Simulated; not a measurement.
Sensitivity of the gradients in CaB2H8 to the input

Cell: a computed structure from the Materials Project (it need not be an observed phase), taken as it stands.

Space group C2/c (No. 15); a = 7.4773, b = 8.8813, c = 7.7542 Å, β = 118.58°.

```csv
site,Wyckoff,site symmetry,x,y,z
Ca,4e,2,0.5000,0.1418,0.2500
B,8f,1,0.3083,0.1359,0.8310
H7,8f,1,0.2556,0.0308,0.7150
H11,8f,1,0.2096,0.1244,0.9207
H15,8f,1,0.5080,0.1357,0.5567
H19,8f,1,0.2732,0.2536,0.7387
```

One atom of each set is listed; the run and its k-mesh use a cell of 22 atoms with edges of 5.80, 5.80, 7.75 Å.

Reference run. The numbers come from a DFT calculation (PBE, plane waves and PAW, scalar-relativistic, 420 eV cutoff, Γ-centred 5×5×4 k-points, Fermi–Dirac smearing 0.02 eV).

Problem. The input is changed as follows: `basis.ecutwfc`: not typed → 80 eV; `scf.max_iter`: not typed → 75. What happens to V_zz (10²¹ V/m²) and η?

Solution. 

| site | V_zz reference | η reference | V_zz changed | η changed |
| --- | --- | --- | --- | --- |
| Ca | 1.28 | 0.38 | -0.35 | 0.78 |
| B | 0.22 | 0.25 | -0.076 | 0.97 |
| H7 | 1.86 | 0.13 | 2.62 | 0.10 |
| H11 | 1.62 | 0.14 | 2.26 | 0.13 |
| H15 | 1.72 | 0.15 | 2.46 | 0.11 |
| H19 | 1.79 | 0.16 | 2.57 | 0.11 |

The largest change of V_zz along a kept axis is on H19, from 1.79 to 2.57. In per cent, |V_zz| changes by +40 to +44 on H (all sites that start above 0.5, bar those whose gradient vanishes or changes sign or whose main axis turns by over 40°). On Ca, B the largest principal value lies along another axis in the second run, so the two V_zz can't be compared directly. At these positions the changed run has forces up to 1.7 eV/Å, so its atoms aren't at their own equilibrium. Its pressure is 13 GPa, against 0 GPa in the reference run. SCF iterations: 6 and 8. New warnings: cutoff below recommended. The changed input holds a cutoff far too low, so its numbers aren't properties of the crystal.

On the reference run: The lattice is static: at room temperature BH₄ may turn and average the couplings of its hydrogen.

Time and hardware: of two timed runs behind this (inputs of 22 atoms), the shorter needed 3.4 s of wall time and the longer 16 s, on one thread of Intel Xeon Platinum 8488C (Sapphire Rapids). Launch command: `dft run input.yaml --threads 1 --pin off --max-ram 2560MiB --backend cpu --events-out ev --progress --plain --runs-dir out`. The hosts were shared with other jobs. The program was a development build.
